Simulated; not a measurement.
Cu3Pd:

```xyz
4
Lattice="3.6970 0.0000 0.0000 0.0000 3.6970 0.0000 0.0000 0.0000 3.6590" Properties=species:S:1:pos:R:3 pbc="T T T"
Pd    0.0000    0.0000    0.0000
Cu    1.8485    1.8485    0.0000
Cu    1.8485    0.0000    1.8295
Cu    0.0000    1.8485    1.8295
```

Base run:

```yaml
Program: an electronic-structure code
Functional: PBEsol
Potentials_or_basis: all-electron LAPW, scalar-relativistic
Cutoff: 272 eV (chosen from the basis error)
Basis_error_allowed: 0.002 eV/atom
k_mesh: 7 × 7 × 7
Occupations: fermi-dirac, width 0.05 eV
Spin: no spin polarisation
```

Its results: pressure -3.9 GPa.

Question: The run is repeated on the same cell with these changes: functional from PBEsol to r2SCAN. What comes out?

Answer: Pressure -1.4 GPa.

Cost: of two timed runs behind this (inputs of 4 atoms), the shorter took 32 s of wall time and the longer 35 s, on 2 threads of Arm Neoverse V2. The hosts were shared, and the program was a development build.
